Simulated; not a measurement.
Input and command of a plane-wave DFT calculation:

```yaml
crystal:
  lattice:
    - [0.0, 3.445, 3.445]
    - [3.445, 0.0, 3.445]
    - [3.445, 3.445, 0.0]
  atoms:
    - { symbol: Sc, position: [0.5, 0.5, 0.5] }
    - { symbol: Sc, position: [0.75, 0.75, 0.75] }
    - { symbol: Co, position: [0.125, 0.125, 0.125], spin: 3.0 }
    - { symbol: Co, position: [0.625, 0.125, 0.125], spin: 3.0 }
    - { symbol: Co, position: [0.125, 0.125, 0.625], spin: 3.0 }
    - { symbol: Co, position: [0.125, 0.625, 0.125], spin: 3.0 }
basis:
  ecutwfc: 500
kpoints:
  mp_grid: { grid: [10, 10, 10] }
hamiltonian:
  xc: r2scan
scf:
  occupations: { method: gaussian, width: 0.1 }
  lower_state_search: "off"
output:
  forces: true
  stress: true
  eigenvalues: true
  populations: true
magnetization:
  spin_polarized: true
```

```bash
dft run input.yaml --threads 1 --pin off --max-ram 2560MiB --backend cpu --events-out ev --progress --plain --runs-dir out
```

Processor: Arm Neoverse V1, 1 thread, on a host shared with other jobs.

How long does it run, and how much memory does it take?

About 2.1 min on 1 thread of Arm Neoverse V1, with other jobs on the host, peak memory 0.84 GiB. It solves 62 bands at 47 k points (the mesh reduced by the symmetry that the task leaves, which can be less than the crystal's) with about 2085 plane waves, in 20 SCF iterations.
